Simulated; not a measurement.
## Epitaxial strain in SnP: moduli and critical thickness

The calculation used an electronic-structure code, DFT PBE, scalar-relativistic, plane waves, PAW. Run with 420 eV cutoff, 12×12×8 k-mesh, Gaussian smearing of 0.10 eV, no spin polarisation.

Starting point, cell and atoms relaxed:

```xyz
4
Lattice="3.8658 0.0000 0.0000 0.0000 3.8658 0.0000 0.0000 0.0000 6.1044" Properties=species:S:1:pos:R:3 pbc="T T T"
Sn    1.9329    1.9329    3.0410
Sn    0.0000    0.0000    6.0932
P     0.0000    0.0000    2.6239
P     1.9329    1.9329    5.6761
```

The a-b plane is strained alike in both directions, as on a substrate, while c and the atoms relax within the symmetry that the strain leaves. Stress is positive in compression; energies are free energies at the smearing used, per atom. In a metal the modulus and the response of c depend on the k mesh and the smearing, and in simple metals such as Al they can be off by tens of per cent.

| strain (%) | c (Å) | σ in plane (GPa) | ΔE (meV/atom) |
| --- | --- | --- | --- |
| -4.0 | 6.2580 | 9.65 | 49.16 |
| -2.0 | 6.1897 | 4.17 | 10.72 |
| +0.0 | 6.1044 | -0.11 | 0.00 |
| +2.0 | 5.9994 | -3.22 | 10.31 |

**Question.** Get the biaxial modulus twice, from the stresses and from the energies of the innermost pair.

**Answer.** From stress: M = −Δσ/Δε = (4.17 − (-3.22)) / 0.040 = 185 GPa. Two in-plane directions each store σε/2, so the energy density is Mε²: M = (mean ΔE)/(V ε²) = 10.51 meV / (22.807 Å³ × 0.020²) × 0.16022 GPa Å³/meV = 185 GPa. The two agree.

**Question.** How does c respond, and up to what thickness can a film with 1 % or 2 % misfit stay coherent on a thick substrate?

**Answer.** c answers with ε_c = −0.78 ε. In an isotropic solid that ratio is 2ν/(1 − ν), so ν = r/(2 + r) = 0.28. A film of thickness h stores Mε²h per area, 18.5 mJ/m² per nm at 1 %. The Matthews–Blakeslee balance for pure edge misfit dislocations, h = b/(8πf(1 + ν)) × (ln(h/b) + 1), with b taken as the in-plane vector a = 3.87 Å, solved by iteration, gives 4.0 nm at f = 1 % and 1.4 nm at 2 %. This is an isotropic estimate in which the moduli cancel; the real Burgers vector, glide system, anisotropy and slow kinetics can shift it by a factor of a few, mostly upward.

2 further runs of this set didn't finish or converge.

Wall-clock times with 4 atoms in the input, where recorded: PBE single point, 22 s; PBE cell relaxation (3 runs), 92 s to 1.7 min each. They ran on one thread (processor not recorded). The times give a sense of scale, and aren't a controlled comparison. The program was a development build.
